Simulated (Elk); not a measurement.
# CdO (P1) in Elk: convergence with rgkmax

Aim: find how far rgkmax must go before the results for CdO settle, at PBEsol. This setting moves, with any that are tied to it; all else stays.

All numbers are computed with Elk 11.2.3 (patched build); they aren't measurements. Logs are shortened: lines on timing, memory, paths and dates and some standing lists are left out, and cuts for length are marked.

### 1 The cell of the first run

The typed cell holds 4 atoms: a = 3.644 Å, b = 3.644 Å, c = 5.728 Å, α = 90.00°, β = 90.00°, γ = 120.00°.

The cell comes from a database or a generator and needn't be the stable form of this composition.

The cell isn't the ideal one: atoms moved at random, drawn with an rms of 0.15 Å.

### 2 With rgkmax 4

elk.in

```
tasks
  0

xctype
  22

rgkmax
  4

gmaxvr
  14.0

lmaxapw
  10

lmaxo
  10

nrmtscf
  1.5

nempty
  8

epspot
  1e-06

epsengy
  1e-05

maxscl
  120

stype
  3

swidth
  0.001837466

tforce
  .true.

sppath
  './'

avec
  6.88596284425 0.00000000000 0.00000000000
  -3.44298142222 5.96341875270 0.00000000000
  0.00000000000 0.00000000000 10.82528497443

atoms
  2
  'Cd.in'
  2
  0.3422260000 0.6239470000 1.0031390000   0.000 0.000 0.000
  0.6446650000 0.3231910000 0.4804320000   0.000 0.000 0.000
  'O.in'
  2
  0.3328060000 0.6722590000 0.3735960000   0.000 0.000 0.000
  0.6745030000 0.3366340000 0.8972490000   0.000 0.000 0.000

ngridk
  5 5 4
```

Cd.in

```
 'Cd'                                       : spsymb
 'cadmium'                                  : spname
  -48.0000                                  : spzn
   204912.7176                              : spmass
  0.288675E-06    2.1800    41.8471    600    : rminsp, rmt, rmaxsp, nrmt
  15                                        : nstsp
   1   0   1   2.00000  T                   : nsp, lsp, ksp, occsp, spcore
   2   0   1   2.00000  T
   2   1   1   2.00000  T
   2   1   2   4.00000  T
   3   0   1   2.00000  T
   3   1   1   2.00000  T
   3   1   2   4.00000  T
   3   2   2   4.00000  T
   3   2   3   6.00000  T
   4   0   1   2.00000  T
   4   1   1   2.00000  F
   4   1   2   4.00000  F
   4   2   2   4.00000  F
   4   2   3   6.00000  F
   5   0   1   2.00000  F
   1                                        : apword
    0.1500   0  F                           : apwe0, apwdm, apwve
   0                                        : nlx
   5                                        : nlorb
   0   2                                    : lorbl, lorbord
    0.1500   0  F                           : lorbe0, lorbdm, lorbve
    0.1500   1  F
   1   2                                    : lorbl, lorbord
    0.1500   0  F                           : lorbe0, lorbdm, lorbve
    0.1500   1  F
   2   2                                    : lorbl, lorbord
    0.1500   0  F                           : lorbe0, lorbdm, lorbve
    0.1500   1  F
   1   2                                    : lorbl, lorbord
    0.1500   0  F                           : lorbe0, lorbdm, lorbve
   -2.3934   0  T
   2   2                                    : lorbl, lorbord
    0.1500   0  F                           : lorbe0, lorbdm, lorbve
   -0.4270   0  T
```

O.in

```
 'O'                                        : spsymb
 'oxygen'                                   : spname
  -8.00000                                  : spzn
   29165.12205                              : spmass
  0.707107E-06    1.5100    30.4661    300    : rminsp, rmt, rmaxsp, nrmt
   4                                        : nstsp
   1   0   1   2.00000  T                   : nsp, lsp, ksp, occsp, spcore
   2   0   1   2.00000  F
   2   1   1   2.00000  F
   2   1   2   2.00000  F
   1                                        : apword
    0.1500   0  F                           : apwe0, apwdm, apwve
   0                                        : nlx
   3                                        : nlorb
   0   2                                    : lorbl, lorbord
    0.1500   0  F                           : lorbe0, lorbdm, lorbve
    0.1500   1  F
   1   2                                    : lorbl, lorbord
    0.1500   0  F                           : lorbe0, lorbdm, lorbve
    0.1500   1  F
   0   2                                    : lorbl, lorbord
    0.1500   0  F                           : lorbe0, lorbdm, lorbve
   -0.8727   0  T
```

Potentials or basis: APW+lo.

On the command line:

```
$ OMP_NUM_THREADS=4 elk
```

INFO.OUT:

```text
┌─────────────────────────┐
│ Elk code version 11.2.3 │
└─────────────────────────┘

All units are atomic (Hartree, Bohr, etc.)

┌─────────────────────────────────────────────────┐
│ Ground-state run starting from atomic densities │
└─────────────────────────────────────────────────┘

Lattice vectors :
   6.885962844       0.000000000       0.000000000
  -3.442981422       5.963418753       0.000000000
   0.000000000       0.000000000       10.82528497

Reciprocal lattice vectors :
  0.9124628537      0.5268106742      -0.000000000
   0.000000000       1.053621348       0.000000000
   0.000000000      -0.000000000      0.5804175430

Unit cell volume      :    444.5282027
Brillouin zone volume :   0.5580078203

Muffin-tin inner radius fraction :   0.1000000000E-01

Nuclei treated as point charges

Species : 1 (Cd)
 parameters loaded from : Cd.in
 name : cadmium
 nuclear charge    :   -48.00000000
 electronic charge :    48.00000000
 atomic mass :    204912.7176
 muffin-tin radius :    2.180000000
 number of radial points in muffin-tin :    897
 inner part over the whole radius :   0.9826633470E-02
 number on inner part of muffin-tin    :    642
 approximate nuclear radius :   0.8708852602E-04
 number of mesh points to nuclear radius :    338
 atomic positions (lattice), magnetic fields (Cartesian) :
  1 :   0.00000000  0.00000000  0.00000000    0.00000000  0.00000000  0.00000000
  2 :   0.30243900  0.69924400  0.47729300    0.00000000  0.00000000  0.00000000

Species : 2 (O)
 parameters loaded from : O.in
 name : oxygen
 nuclear charge    :   -8.000000000
 electronic charge :    8.000000000
 atomic mass :    29165.12205
 muffin-tin radius :    1.510000000
 number of radial points in muffin-tin :    449
 inner part over the whole radius :   0.9909416266E-02
 number on inner part of muffin-tin    :    311
 approximate nuclear radius :   0.5115538663E-04
 number of mesh points to nuclear radius :    141
 atomic positions (lattice), magnetic fields (Cartesian) :
  1 :   0.99058000  0.04831200  0.37045700    0.00000000  0.00000000  0.00000000
  2 :   0.33227700  0.71268700  0.89411000    0.00000000  0.00000000  0.00000000

Total number of atoms per unit cell :    4
Total muffin-tin volume :    115.6372755
 ratio of muffin-tin to unit cell volume :   0.2601348459

Spin treatment :
 spin-unpolarised

Number of Bravais lattice symmetries :   24
Number of crystal symmetries         :    1
Crystal has no inversion symmetry
Complex Hermitian eigensolver will be used

k-point grid :      5     5     4
k-point offset :    0.000000000       0.000000000       0.000000000
k-point set is reduced with full crystal symmetry group
Total number of k-points :      100

Muffin-tin radius times maximum |G+k| :    4.000000000
 using average radius
Maximum |G+k| for APW functions       :    2.168021680
Maximum (1/2)|G+k|²                   :    2.350159003
Maximum |G| for potential and density :    14.00000000
Constant for pseudocharge density :    8
 order of it for each species :   15  15
 order of it for pair densities of each species (exact exchange by exxq0 0: 19) :    4   2
Radial integration step length :    1

G-vector grid sizes :     32    32    49
Number of G-vectors :    20617

Maximum angular momentum used for
 APW functions            :   10
 outer part of muffin-tin :   10
 inner part of muffin-tin :    2

Total nuclear charge    :   -112.0000000
Total core charge       :    64.00000000
Total valence charge    :    48.00000000
[... 46 lines left out ...]
 exchange                    :     -314.29344203290
 correlation                 :     -6.4665624331572
 electron entropic           :    -0.10709050696080E-03
 total energy                :     -11335.752797413
[... 10 lines left out ...]
 core                        :    64.00000000
 valence                     :    48.00000000
 interstitial                :    8.194330112
 muffin-tins (core leakage)
  species : 1 (Cd)
   atom 1                    :    45.38998237     (  0.2348659054E-02)
   atom 2                    :    45.33071595     (  0.2336875940E-02)
  species : 2 (O)
   atom 1                    :    6.539256188     ( -0.5779093182E-06)
   atom 2                    :    6.545715381     ( -0.5783393449E-06)
 total in muffin-tins        :    103.8056699
 total calculated charge     :    111.9953078
 total charge                :    112.0000000
 error                       :   0.4692200595E-02

┌─────────────────┐
│ Loop number : 2 │
└─────────────────┘

Energies :
 Fermi                       :     0.65225944897435E-01
 sum of occupied eigenvalues :     -6798.0897267295
 electron kinetic            :      11879.561656229
 core electron kinetic       :      11470.654310275
 Coulomb                     :     -22896.116662673
 Coulomb potential           :     -18254.520348357
 nuclear-nuclear             :     -1188.7610133789
 electron-nuclear            :     -25187.668591678
 Madelung                    :     -13768.856488495
 xc potential                :     -423.13103460124
 exchange                    :     -314.29229204573
 correlation                 :     -6.4666487329210
 electron entropic           :    -0.10699437043753E-03
 total energy                :     -11337.314054217
[... 10 lines left out ...]
 core                        :    64.00000000
 valence                     :    48.00000000
 interstitial                :    8.196918362
 muffin-tins (core leakage)
  species : 1 (Cd)
   atom 1                    :    45.39213634     (  0.2347740216E-02)
   atom 2                    :    45.33310279     (  0.2335889645E-02)
  species : 2 (O)
   atom 1                    :    6.536413978     ( -0.5778470458E-06)
   atom 2                    :    6.541428534     ( -0.5782608126E-06)
 total in muffin-tins        :    103.8030816
 total calculated charge     :    111.9953097
 total charge                :    112.0000000
 error                       :   0.4690288378E-02

RMS change in Kohn-Sham potential (target) :   0.7695046337     (  0.1000000000E-05)
Absolute change in total energy (target)   :    1.561256804     (  0.1000000000E-04)

[... 13 loops left out; their totals and residuals stand in TOTENERGY.OUT and RMSDVS.OUT ...]

┌──────────────────┐
│ Loop number : 16 │
└──────────────────┘

Energies :
 Fermi                       :     0.12525097769495
 sum of occupied eigenvalues :     -6792.4980280420
 electron kinetic            :      11880.414975064
 core electron kinetic       :      11470.727136746
 Coulomb                     :     -22894.924886707
 Coulomb potential           :     -18251.490566233
 nuclear-nuclear             :     -1188.7610133789
 electron-nuclear            :     -25188.340717564
 Madelung                    :     -13769.179603591
 xc potential                :     -421.42243687344
 exchange                    :     -314.23818129141
 correlation                 :     -6.4693114849726
 electron entropic           :    -0.98710632231080E-04
 total energy                :     -11335.217503130
[... 10 lines left out ...]
 core                        :    64.00000000
 valence                     :    48.00000000
 interstitial                :    8.219324263
 muffin-tins (core leakage)
  species : 1 (Cd)
   atom 1                    :    45.48673887     (  0.2293670848E-02)
   atom 2                    :    45.43793236     (  0.2280649027E-02)
  species : 2 (O)
   atom 1                    :    6.440241022     ( -0.5782514672E-06)
   atom 2                    :    6.415763486     ( -0.5790569189E-06)
 total in muffin-tins        :    103.7806757
 total calculated charge     :    111.9954194
 total charge                :    112.0000000
 error                       :   0.4580593574E-02

RMS change in Kohn-Sham potential (target) :   0.8505113730E-07 (  0.1000000000E-05)
Absolute change in total energy (target)   :   0.3935583663E-06 (  0.1000000000E-04)

Convergence targets achieved

┌──────────────────┐
│ Loop number : 17 │
└──────────────────┘

Energies :
 Fermi                       :     0.12525098805590
 sum of occupied eigenvalues :     -6792.4980248013
 electron kinetic            :      11880.414975334
 core electron kinetic       :      11470.727135828
 Coulomb                     :     -22894.924884442
 Coulomb potential           :     -18251.490564466
 nuclear-nuclear             :     -1188.7610133789
 electron-nuclear            :     -25188.340714813
 Madelung                    :     -13769.179602208
 xc potential                :     -421.42243566874
 exchange                    :     -314.23818128003
 correlation                 :     -6.4693114844767
 electron entropic           :    -0.98710579524556E-04
 total energy                :     -11335.217500583
[... 10 lines left out ...]
 core                        :    64.00000000
 valence                     :    48.00000000
 interstitial                :    8.219324235
 muffin-tins (core leakage)
  species : 1 (Cd)
   atom 1                    :    45.48673888     (  0.2293670794E-02)
   atom 2                    :    45.43793233     (  0.2280649001E-02)
  species : 2 (O)
   atom 1                    :    6.440240983     ( -0.5782510439E-06)
   atom 2                    :    6.415763575     ( -0.5790570037E-06)
 total in muffin-tins        :    103.7806758
 total calculated charge     :    111.9954194
 total charge                :    112.0000000
 error                       :   0.4580593494E-02

┌──────────────────────────────┐
│ Self-consistent loop stopped │
└──────────────────────────────┘

Warning : core states of species 1 leak from the muffin-tin :   0.2293670794E-02

Warning : forces by one radial function for each l from d on (see nxlo)

Wrote STATE.OUT

Warning : forces can be off the total's slope at a low rgkmax or by a GGA

Forces :
 species :    1 (Cd)
  atom :    1
   Hellmann-Feynman          :     0.35715246   -0.43368284    0.26390344
   IBS                       :    -0.37958722    0.45584948   -0.27957201
   total force               :    -0.02243476    0.02216663   -0.01566857
   total magnitude           :     0.03521622
  atom :    2
   Hellmann-Feynman          :    -0.13569421   -0.19659294   -0.18061905
   IBS                       :     0.14506916    0.20653733    0.20553359
   total force               :     0.00937495    0.00994438    0.02491454
   total magnitude           :     0.02841680
 species :    2 (O)
  atom :    1
   Hellmann-Feynman          :    -0.04529535   -0.03145205    0.05328841
   IBS                       :     0.03383831    0.02434790   -0.02814861
   total force               :    -0.01145704   -0.00710415    0.02513979
   total magnitude           :     0.02852616
  atom :    2
   Hellmann-Feynman          :     0.10598762   -0.11179629   -0.08834659
   IBS                       :    -0.08147078    0.08678943    0.05396083
   total force               :     0.02451684   -0.02500687   -0.03438576
   total magnitude           :     0.04907952
```

Run time: 2.6 min. Hardware: 4 threads of AMD EPYC, shared host; peak memory 0.23 GiB.

What came out:

| Item | Value |
| --- | --- |
| Free energy | -308446.9816 eV |
| Largest force | 2.524 eV/Å |
| Band gap on the k mesh | none (metal or under the smearing width) |
| Density of states at the Fermi level | 0.33 states/eV per cell |

### 3 With rgkmax 5

elk.in, as its differences from that of step 2:

```diff
@@ -7,3 +7,3 @@
 rgkmax
-  4
+  5
```

Cd.in is that of step 2.

O.in is that of step 2.

Potentials or basis: APW+lo.

On the command line:

```
$ OMP_NUM_THREADS=4 elk
```

Wall time 2.6 min (4 threads of AMD EPYC, shared host); peak memory 0.24 GiB.

What came out:

| Property | Result |
| --- | --- |
| Free energy | -308478.9571 eV |
| Largest force | 1.516 eV/Å |
| Band gap on the k mesh | 0.08 eV, direct |

### 4 With rgkmax 6

elk.in, as its differences from that of step 3:

```diff
@@ -7,3 +7,3 @@
 rgkmax
-  5
+  6
```

Cd.in is that of step 3.

O.in is that of step 3.

On the command line:

```
$ OMP_NUM_THREADS=4 elk
```

It took 3.4 min on 4 threads of AMD EPYC, shared host; peak memory 0.25 GiB.

Results:

```
Free energy            : -308489.0987 eV
Largest force          : 1.534 eV/Å
Band gap on the k mesh : 0.07 eV, direct
```

### 5 With rgkmax 7

elk.in, as its differences from that of step 4:

```diff
@@ -7,3 +7,3 @@
 rgkmax
-  6
+  7
```

Cd.in is that of step 4.

O.in is that of step 4.

On the command line:

```
$ OMP_NUM_THREADS=4 elk
```

Run time: 5.3 min. Hardware: 4 threads of AMD EPYC, shared host; peak memory 0.27 GiB.

Results:

- Free energy: -308491.7785 eV
- Largest force: 1.503 eV/Å
- Band gap on the k mesh: none (metal or under the smearing width)
- Density of states at the Fermi level: 0.28 states/eV per cell

### 6 With rgkmax 8

elk.in, as its differences from that of step 5:

```diff
@@ -7,3 +7,3 @@
 rgkmax
-  7
+  8
```

Cd.in is that of step 5.

O.in is that of step 5.

Potentials or basis: APW+lo.

On the command line:

```
$ OMP_NUM_THREADS=4 elk
```

Wall time 8 min (4 threads of AMD EPYC, shared host); peak memory 0.36 GiB.

What came out:

* Free energy: -308492.4050 eV
* Largest force: 1.512 eV/Å
* Band gap on the k mesh: none (metal or under the smearing width)
* Density of states at the Fermi level: 0.28 states/eV per cell

### 7 With rgkmax 9

elk.in, as its differences from that of step 6:

```diff
@@ -7,3 +7,3 @@
 rgkmax
-  8
+  9
```

Cd.in is that of step 6.

O.in is that of step 6.

On the command line:

```
$ OMP_NUM_THREADS=4 elk
```

It took 16 min on 4 threads of AMD EPYC, shared host; peak memory 0.47 GiB.

Results:

| Item | Value |
| --- | --- |
| Free energy | -308492.5398 eV |
| Largest force | 1.507 eV/Å |
| Band gap on the k mesh | none (metal or under the smearing width) |
| Density of states at the Fermi level | 0.28 states/eV per cell |

### 8 With rgkmax 10

elk.in, as its differences from that of step 7:

```diff
@@ -7,3 +7,3 @@
 rgkmax
-  9
+  10
```

Cd.in is that of step 7.

O.in is that of step 7.

On the command line:

```
$ OMP_NUM_THREADS=4 elk
```

Wall time 12 min (4 threads of AMD EPYC, shared host).

The calculation hadn't finished when its time ran out.

### 9 Summary

| rgkmax | energy less the tightest run, at zero smearing (meV/atom) | largest force (eV/Å) | gap on the mesh (eV) | SCF cycles | CPU time (s) | peak memory (GiB) |
| --- | --- | --- | --- | --- | --- | --- |
| 4 | 11389.59 | 2.524 | 0.000 | 17 | 610 | 0.23 |
| 5 | 3395.65 | 1.516 | 0.078 | 19 | 610 | 0.24 |
| 6 | 860.26 | 1.534 | 0.073 | 20 | 790 | 0.25 |
| 7 | 190.34 | 1.503 | 0.000 | 20 | 1200 | 0.27 |
| 8 | 33.72 | 1.512 | 0.000 | 20 | 1800 | 0.36 |
| 9 | 0.00 | 1.507 | 0.000 | 20 | 3700 | 0.47 |
| 10 | timed out after 740 s | - | - | - | - | - |

Against the tightest run, the largest force stays within 0.005 eV/Å from 7 on; the gap on the mesh stays within 0.01 eV from 7 on. Not settled before the last step: the energy (to 1 meV/atom). The tightest run that finished is the yardstick and may itself not be fully converged.

Caveats: all runs use coarse meshes; forces at this basis size can be off by some per cent; some core charge leaks from the spheres.
